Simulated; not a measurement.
**Two structures of GeSe under several functionals**

Plane-wave DFT with scalar-relativistic PAW potentials (420 eV, r2SCAN 500 eV). Each structure was relaxed within its symmetry at each level.
A. R3m, 2 atoms in the computed cell, a = 3.974 Å, c = 10.414 Å; sites (symmetry × multiplicity) Ge 3m × 3, Se 3m × 3
B. Pnma, 8 atoms in the computed cell, a = 11.194 Å, b = 3.880 Å, c = 4.534 Å; sites (symmetry × multiplicity) Ge .m. × 4, Se .m. × 4
(cells at PBE)

Question: Does the choice of functional change which is lower?

Answer:
| level | E(B) − E(A) (meV/atom) | V(A) (Å³/atom) | V(B) (Å³/atom) |
| --- | --- | --- | --- |
| PBE | 3.8 | 23.74 | 24.62 |
| PBEsol | 12.8 | 21.85 | 22.02 |

No: at every level A is lower; the difference varies by 9 meV/atom between levels. Functionals that bind more strongly (LDA, PBEsol, a dispersion term) tend to favour the denser structure.

Timing: 4 timed runs behind this (inputs of 2 to 8 atoms) took 40 s to 4.3 min of wall time each, on 1 to 2 threads of various AMD EPYC, Arm Neoverse and Intel Xeon processors. The hosts were shared, so the times are rough. The program was a development build.
